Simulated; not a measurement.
# BiO (R3m): settings compared

Aim: see how the results for BiO move with the level of theory and the settings. Levels: HSE06, HSE03, HSEsol. Tasks: band structure.

Everything below comes from runs of the program. Logs are shortened: lines on timing, memory, paths and dates and some standing lists are left out, and cuts for length are marked.

## 1. The crystal as given

It takes space group R3m (No. 160, trigonal). The conventional cell has a = 4.000 Å, b = 4.000 Å, c = 9.367 Å, α = 90.00°, β = 90.00°, γ = 120.00°. Bi (site symmetry 3m) is surrounded by 4 O at 2.41 to 2.44 Å. O (site symmetry 3m) is surrounded by 4 Bi at 2.41 to 2.44 Å.

The cell comes from a database or a generator and needn't be the stable form of this composition.

## 2. Band structure, HSE06

input

```
crystal:
  lattice:
    - [1.9998985427, 1.154641962, 3.1223286876]
    - [-1.9998985427, 1.154641962, 3.1223286876]
    - [0.0, -2.309283924, 3.1223286876]
  atoms:
    - { symbol: Bi, position: [0.007272, 0.007272, 0.007272] }
    - { symbol: O, position: [0.267728, 0.267728, 0.267728] }
hamiltonian:
  xc: hse06
  pseudopotentials: { kind: paw }
kpoints:
  mp_grid: { grid: [4, 4, 4] }
  band_path:
    path:
      - [[0.0, 0.0, 0.0], [0.5, 0.0, 0.0], [0.5, 0.2578354534, -0.2578354534]]
      - [[0.7421645466, 0.5, 0.2578354534], [0.5, 0.5, 0.5], [0.0, 0.0, 0.0], [0.3789177267, 0.0, -0.3789177267]]
      - [[0.6210822733, 0.3789177267, 0.0], [0.5, 0.5, 0.0], [0.6210822733, 0.6210822733, 0.2578354534], [0.5, 0.5, 0.5]]
      - [[0.5, 0.0, 0.0], [0.7421645466, 0.3789177267, 0.3789177267]]
    npoints: 4
scf:
  occupations: { method: fermi_dirac, width: 0.05 }
  n_extra_bands: 6
output:
  forces: true
  stress: true
  eigenvalues: true
  fatbands: false
```

Potentials or basis: built-in PAW.

Output:

```text
Warning: output.stress: scf.convergence.dr2_threshold = 1e-7 eV (the SCF's general default) is looser than the 2e-10 eV advised for a printed stress (1e-10 eV for each atom of the cell: 2). What an SCF threshold leaves in a stress goes as its square root, and in the free energy as the threshold itself, and one threshold admits the most on a small cell: of the crystals measured, under no hybrid functional and no lock of the moments, on runs that ended without the residual-converged pass, on stresses that held no estimate of that error, the worst erred by over 100 MPa in a component at 1e-7 eV an atom and by under 5 at 1e-10. Set scf.convergence.dr2_threshold to 2e-10 eV or tighter. The threshold is an SCF's pass mark: one that does not reach it within its budget of iterations ends unconverged, or closes short of it on a stop that the run arms, and scf.convergence.dr2_threshold's page says what that costs each kind of run
Warning: output.stress: scf.exx.energy_threshold = 1e-6 eV is looser than the 2e-8 eV advised for a stress under a hybrid functional (1e-8 eV for each atom of the cell: 2). Every SCF of the exchange loop can meet its threshold on dr2 while the loop round them stops early: no threshold on dr2 bounds what that leaves in the stress. Set scf.exx.energy_threshold to 2e-8 eV or tighter. The threshold is the loop's pass mark: a loop that does not reach it within its budget of cycles ends unconverged, and scf.exx.energy_threshold's page has the law
scf.n_extra_bands = 6 over 11 filled bands (N_el = 21.0): the run solves 17 bands
GPUs: using 1 of 1 available (devices: 1).
Engine: dft, x86_64-unknown-linux-gnu
Pseudopotentials: kind: paw
Pseudopotential: Bi, paw, valence charge 15, recommended cutoff 420 eV (normal), Bi.paw
Pseudopotential: O, paw, valence charge 6, recommended cutoff 420 eV (normal), O.paw
Functional definition: HSE06
  parameter a = 0.25
  parameter omega = 0.11/bohr
  exchange = pbe_x - a*pbe_x_sr(omega) + a*exact_x_sr(omega)
  correlation = pbe_c
device memory: the entry about to start is reckoned to put 0.5 GiB on a device that reports 70.0 GiB free (of which the cap on the GPU budget leaves the run 18.0 GiB)
GPU FFT provider: cuFFT
GPU libraries: cuBLAS 13.8.2, cuFFT 12.4.0, cuSOLVER 12.3.4
Crystal: 2 atoms, lattice volume = 43.260 Å³
Basis set: ecut = 420 eV, 857 PW (Γ), exchange–correlation on 54×54×54 points (8 copies of the dense FFT grid, shifted against one another)
Bands: 17, of which v1, the nominal top of the filled ones, is band 11 counted from 1 (10 counted from 0)
Symmetry: 6 space group operations
Space group: R3m (ITA 160), of the structure as read, at distance tolerance 3.5e-5 Å
k-points: 13 of 64 (time reversal used)
Non-local potential: Bi, projectors of the file, l = 0: 2, l = 1: 2, l = 2: 2, l = 3: 2
Non-local potential: O, projectors of the file, l = 0: 2, l = 1: 2, l = 2: 1
PAW form: soft (Blöchl's): semilocal exchange-correlation on the pseudo side does not see the compensation charge
PAW frozen core: Bi, regenerated for the run's functional, and the local potential with it (the file was generated under x = pbe(κ = 0.804, μ = 0.2195149727645171), c = pbe(β = 0.06672455060314922))
PAW frozen core: O, regenerated for the run's functional, and the local potential with it (the file was generated under x = pbe(κ = 0.804, μ = 0.2195149727645171), c = pbe(β = 0.06672455060314922))
PAW one-centre angular grid: Bi, 590 points (default); XC on 64 Gauss nodes
PAW one-centre angular grid: O, 110 points (default); XC on 96 Gauss nodes
Initial density: superposition of atomic densities (neutral atoms: chi_scale 0, normalization atom), corrected by the library's trained network
Initial wavefunctions: pseudopotential atomic-orbital guess
[... 46 lines left out ...]
preconditioner: auto → none  [insulator: Δε(μ)=0.438 eV  Ē_g=24.420 eV  σ=0.050 eV  W_gap=0.86  n_scr=14 (ndim 8)  ℏωp=25.9 eV  f_vac=0.026  D(μ)=0.55/eV (n_scr^D=0)]
SCF iter   2: F=—  HF=-12965.454804 eV  |F-HF|=—  |Δ(HF+E_count)|=   4.95e-7  Δρ=1.46e-5  dr2=6.18e-8  ethr=1.75e-8  ⟨swp⟩=3.0  Hψ=418  notcnv=0
SCF iter   3: F=—  HF=-12965.454805 eV  |F-HF|=—  |Δ(HF+E_count)|=   2.76e-7  Δρ=1.02e-5  dr2=3.28e-8  ethr=1.55e-10  ⟨swp⟩=4.7  Hψ=803  notcnv=0
SCF iter   4: F=—  HF=-12965.454805 eV  |F-HF|=—  |Δ(HF+E_count)|=   5.74e-9  Δρ=1.78e-6  dr2=1.29e-9  ethr=1.50e-10  ⟨swp⟩=2.0  Hψ=357  notcnv=0
SCF iter   5: F=-12965.454805 eV  HF=-12965.454805 eV  |F-HF|=2.87e-10  |Δ(HF+E_count)|=   4.88e-9  Δρ=1.22e-6  dr2=3.36e-10  ethr=3.91e-12  ⟨swp⟩=4.2  Hψ=514  notcnv=0  defer=2
SCF 3 converged in 5 iterations: F = -12965.454805 eV  dr2 = 3.36e-10
  Residual-converged pass: ⟨swp⟩=3.4  Hψ=494  notcnv=0  max |occ|·‖R‖ = 2.6e-7 eV (tolerance 2.7e-7 eV)  dr2=3.34e-10  dr2_onsite=1.04e-10  max |Δocc| = 6.8e-14
hybrid outer 2: dexx = +2.602e-7 eV, tail = 5.74e-9 eV, Δε = 1.90e-3 eV (about 4.04e-5 eV left of the loop's levels), ΔF = 2.61e-3 eV/Å (tail 4.05e-4)
device memory: the entry about to start is reckoned to put 0.4 GiB on a device that reports 67.6 GiB free (of which the cap on the GPU budget leaves the run 18.0 GiB)
NSCF: frozen V_eff on 40 k-points, pencils in batches of 32, up to order 76
hybrid SCF converged: 2 outer / 12 inner (+9 warm-up), last move |dexx| = 2.60e-7 eV, tail = 5.74e-9 eV
Stability not checked: this state was not tested for a lower state beside it, because the functional holds exact exchange (a hybrid, or Hartree-Fock), whose exchange loop this test does not read (fock_operator; see scf.lower_state_search)
Free energy (F): -12965.454805 eV
Frozen-core exchange: fock
Harris-Foulkes:  -12965.454805 eV  (|F-HF|=2.87e-10)
Internal energy: -12965.449672 eV  (E = F + TS)
E sigma→0 (E₀):  -12965.452238 eV
Entropy (-TS):   -0.005133 eV (-2.566 meV/atom)
Fermi energy:    9.669118 eV
--- Per-component energies (eV) ---
  E_band       = -154.834157
  E_kinetic    = 473.279176
  E_local      = -1893.640938  (includes V_loc(G=0)·N_el)
  E_nonlocal   = 610.888227
  E_hartree    = 626.172431
  E_xc         = -180.665688
  E_vxc        = -189.793920  (∫ρ·V_xc dr)
  E_exx        = -53.372924  (= α·E_x^exact, valence–valence)
  E_paw        = -10814.852795  (= ΣΔE_a)
  E_vpaw       = -301.167824  (= ΣTr[D̂ρ^β])
  E_aug_tail   = 0.001786  (compensation charges beyond the density's cutoff)
  E_ewald      = -1733.383738
  E_core_change = 0.124792  (= ΣΔE_core)
  E_smearing   = -0.005133  (= −TS)
  E_closure    = -0.000000  (closes the sum)
  Σ components = -12965.454805   (vs F -12965.454805, Δ=0.00e0)
--- Forces (eV/Å), atoms counted from 1 ---
  atom   1  Bi    -0.00000000     0.00000000     0.05975778
  atom   2  O      0.00000000    -0.00000000    -0.05978009
  max |Σ_I F_I| component: 2.23e-5 eV/Å
--- Stress (GPa, compression-positive) ---
       -2.783875       0.000000      -0.000000
        0.000000      -2.783875       0.000000
       -0.000000       0.000000      -2.330515
  P = ⅓ Tr σ = -2.6328 GPa (-26.328 kbar)
--- Band table (eV; the first three rows and the last of 13) ---
  k-point 0: bands = ["-16.2331", "-16.2331", "-16.2155", "-16.1791", "-16.1791", "-12.2400", "-1.4922", "4.5840", "4.5840", "4.8522", "12.4442", "12.4442", "12.7497", "15.6941", "20.4653", "20.4653", "20.8733"]
  k-point 1: bands = ["-16.2749", "-16.2209", "-16.2064", "-16.1762", "-16.1702", "-11.9082", "-2.0987", "4.2921", "4.5596", "4.7256", "10.5056", "12.8388", "12.8951", "17.4398", "19.4607", "20.1504", "20.6553"]
  k-point 2: bands = ["-16.3169", "-16.2176", "-16.2070", "-16.1642", "-16.1501", "-11.5356", "-2.7426", "4.0318", "4.3195", "4.5890", "10.1963", "12.8342", "13.1916", "16.9835", "19.6015", "20.5393", "21.0071"]
  k-point 12: bands = ["-16.3247", "-16.2178", "-16.2178", "-16.1517", "-16.1517", "-11.4888", "-2.2982", "4.0113", "4.0248", "4.0248", "10.4155", "12.6169", "12.6169", "16.6759", "20.3010", "20.3010", "21.0775"]
```

Wall time 37 s (1 × NVIDIA H100 80GB HBM3 with 2 threads of AMD EPYC 7R13 (Zen 3), shared host); peak memory 1.6 GiB.

Results:

| Item | Value |
| --- | --- |
| Free energy | -12965.4548 eV |
| Pressure | -2.6 GPa |
| Largest force | 0.060 eV/Å |
| Band gap on the k mesh | none (metal or under the smearing width) |

Forces in eV/Å, atoms in the order of the input:
```
Bi   0.000  0.000  0.060
O    0.000  0.000 -0.060
```

Levels at the corners of the path, in eV from the Fermi level:
| point | band 8 | band 9 | band 10 | band 11 | band 12 | band 13 |
| --- | --- | --- | --- | --- | --- | --- |
| Γ | -5.09 | -5.09 | -4.82 | 2.78 | 2.78 | 3.08 |
| L | -5.64 | -5.35 | -5.08 | 0.53 | 3.17 | 3.52 |
| B1 | -6.83 | -6.70 | -2.74 | 0.35 | 1.04 | 3.67 |
| B | -6.83 | -6.70 | -2.74 | 0.35 | 1.04 | 3.67 |
| Z | -5.66 | -5.64 | -5.64 | 0.75 | 2.95 | 2.95 |
| Γ | -5.09 | -5.09 | -4.82 | 2.78 | 2.78 | 3.08 |
| X | -7.12 | -6.00 | -2.88 | -0.75 | 2.43 | 3.83 |
| Q | -7.12 | -6.00 | -2.88 | -0.75 | 2.43 | 3.83 |
| F | -6.54 | -6.25 | -3.09 | -1.98 | 3.98 | 3.99 |
| P1 | -6.99 | -6.24 | -3.22 | -0.39 | 2.17 | 3.76 |
| Z | -5.66 | -5.64 | -5.64 | 0.75 | 2.95 | 2.95 |
| L | -5.64 | -5.35 | -5.08 | 0.53 | 3.17 | 3.52 |
| P | -6.99 | -6.24 | -3.22 | -0.39 | 2.17 | 3.76 |

Caveat: the k mesh is coarse (spacing up to 0.48 Å⁻¹), so the values aren't converged, least of all with exact exchange; spin-orbit coupling is left out, which moves the levels of the heavy elements; an odd number of electrons without spin polarisation forces a metal; a magnetic or distorted state may lie lower; the PAW data sets come from PBE, with cores solved anew for the run's functional, which leaves a small shift of forces and pressure; the thresholds are loose for stress.

## 3. Band structure, HSE03

Changes to input since step 2:

```diff
@@ -9,3 +9,3 @@
 hamiltonian:
-  xc: hse06
+  xc: { exchange: pbe, correlation: pbe, exx: { coeff: 0.25, omega: 0.3 } }
   pseudopotentials: { kind: paw }
```

Potentials or basis: built-in PAW.

It took 32 s on 1 × NVIDIA H100 80GB HBM3 with 2 threads of AMD EPYC 7R13 (Zen 3), shared host; peak memory 1.6 GiB.

Results (log left out):

```yaml
Free_energy: -12965.4709 eV
Pressure: -2.4 GPa
Largest_force: 0.058 eV/Å
Band_gap_on_the_k_mesh: none (metal or under the smearing width)
```

Forces in eV/Å, atoms in the order of the input:
```
Bi   0.000  0.000  0.058
O    0.000  0.000 -0.058
```

Stress tensor (GPa, compression positive):
```
-2.54  0.00  0.00
 0.00 -2.54  0.00
 0.00  0.00 -2.11
```

Levels at the corners of the path, in eV from the Fermi level:
| point | band 8 | band 9 | band 10 | band 11 | band 12 | band 13 |
| --- | --- | --- | --- | --- | --- | --- |
| Γ | -4.95 | -4.95 | -4.69 | 2.67 | 2.67 | 2.97 |
| L | -5.50 | -5.21 | -4.95 | 0.48 | 3.06 | 3.41 |
| B1 | -6.67 | -6.54 | -2.63 | 0.33 | 0.99 | 3.55 |
| B | -6.67 | -6.54 | -2.63 | 0.33 | 0.99 | 3.55 |
| Z | -5.52 | -5.50 | -5.50 | 0.69 | 2.84 | 2.84 |
| Γ | -4.95 | -4.95 | -4.69 | 2.67 | 2.67 | 2.97 |
| X | -6.96 | -5.85 | -2.77 | -0.73 | 2.33 | 3.71 |
| Q | -6.96 | -5.85 | -2.77 | -0.73 | 2.33 | 3.71 |
| F | -6.39 | -6.09 | -2.98 | -1.89 | 3.85 | 3.86 |
| P1 | -6.82 | -6.09 | -3.11 | -0.38 | 2.07 | 3.64 |
| Z | -5.52 | -5.50 | -5.50 | 0.69 | 2.84 | 2.84 |
| L | -5.50 | -5.21 | -4.95 | 0.48 | 3.06 | 3.41 |
| P | -6.82 | -6.09 | -3.11 | -0.38 | 2.07 | 3.64 |

Caveat: the k mesh is coarse (spacing up to 0.48 Å⁻¹), so the values aren't converged, least of all with exact exchange; spin-orbit coupling is left out, which moves the levels of the heavy elements; an odd number of electrons without spin polarisation forces a metal; a magnetic or distorted state may lie lower; the PAW data sets come from PBE, with cores solved anew for the run's functional, which leaves a small shift of forces and pressure; the thresholds are loose for stress.

## 4. Band structure, HSEsol

Changes to input since step 3:

```diff
@@ -9,3 +9,6 @@
 hamiltonian:
-  xc: { exchange: pbe, correlation: pbe, exx: { coeff: 0.25, omega: 0.3 } }
+  xc:
+    exchange: hjs_pbesol
+    correlation: pbesol
+    exx: { coeff: 0.25, omega: 0.207 }
   pseudopotentials: { kind: paw }
@@ -28 +31,5 @@
   fatbands: false
+  write_density: true
+  write_potential: true
+  elf: true
+  volumetric_format: npy
```

Run time: 22 s. Hardware: 1 × NVIDIA H100 80GB HBM3 with 2 threads of AMD EPYC 7R13 (Zen 3), shared host; peak memory 1.6 GiB.

It converged, with:

* Free energy: -12845.9183 eV
* Pressure: -4.9 GPa
* Largest force: 0.073 eV/Å
* Band gap on the k mesh: none (metal or under the smearing width)

Forces on the atoms (eV/Å):
```
Bi   0.000  0.000  0.073
O    0.000  0.000 -0.073
```

Stress tensor (GPa, compression positive):
```
-5.04  0.00  0.00
 0.00 -5.04  0.00
 0.00  0.00 -4.48
```

Levels at the corners of the path, in eV from the Fermi level:
```tsv
point	band 7	band 8	band 9	band 10	band 11	band 12	band 13	band 14
Γ	-11.15	-5.07	-5.07	-4.80	2.75	2.75	3.06	5.99
L	-12.42	-5.63	-5.34	-5.09	0.54	3.15	3.50	7.30
B1	-12.38	-6.84	-6.71	-2.72	0.36	1.03	3.66	6.93
B	-12.38	-6.84	-6.71	-2.72	0.36	1.03	3.66	6.93
Z	-11.98	-5.66	-5.64	-5.64	0.76	2.93	2.93	6.98
Γ	-11.15	-5.07	-5.07	-4.80	2.75	2.75	3.06	5.99
X	-12.44	-7.13	-6.00	-2.87	-0.75	2.42	3.82	6.10
Q	-12.44	-7.13	-6.00	-2.87	-0.75	2.42	3.82	6.10
F	-12.44	-6.55	-6.25	-3.08	-1.98	3.97	3.99	5.20
P1	-12.32	-7.00	-6.24	-3.21	-0.38	2.16	3.75	6.37
Z	-11.98	-5.66	-5.64	-5.64	0.76	2.93	2.93	6.98
L	-12.42	-5.63	-5.34	-5.09	0.54	3.15	3.50	7.30
P	-12.32	-7.00	-6.24	-3.21	-0.38	2.16	3.75	6.37
```

Caveat: the k mesh is coarse (spacing up to 0.48 Å⁻¹), so the values aren't converged, least of all with exact exchange; spin-orbit coupling is left out, which moves the levels of the heavy elements; an odd number of electrons without spin polarisation forces a metal; a magnetic or distorted state may lie lower; the PAW data sets come from PBE, with cores solved anew for the run's functional, which leaves a small shift of forces and pressure; the thresholds are loose for stress.

## 5. Summary

```tsv
level	gap on the mesh (eV)	pressure (GPa)	largest force (eV/Å)
HSE06	none	-2.6	0.06
HSE03	none	-2.4	0.06
HSEsol	none	-4.9	0.07
```

Alike in all rows: task band structure; potentials or basis built-in PAW; no spin polarisation; cell as given; k mesh 4 × 4 × 4; cutoff (eV) 420; smearing fermi-dirac 0.05 eV; the mesh is coarse, so values aren't converged.

Caveats: all runs use coarse meshes; spin-orbit coupling is left out, which moves the levels of the heavy elements; an odd number of electrons without spin polarisation forces a metal; a magnetic or distorted state may lie lower; the PAW data sets come from PBE, with cores solved anew for the run's functional, which leaves a small shift of forces and pressure; the thresholds are loose for stress.

Absolute energies hang on the potentials; compare differences alone.
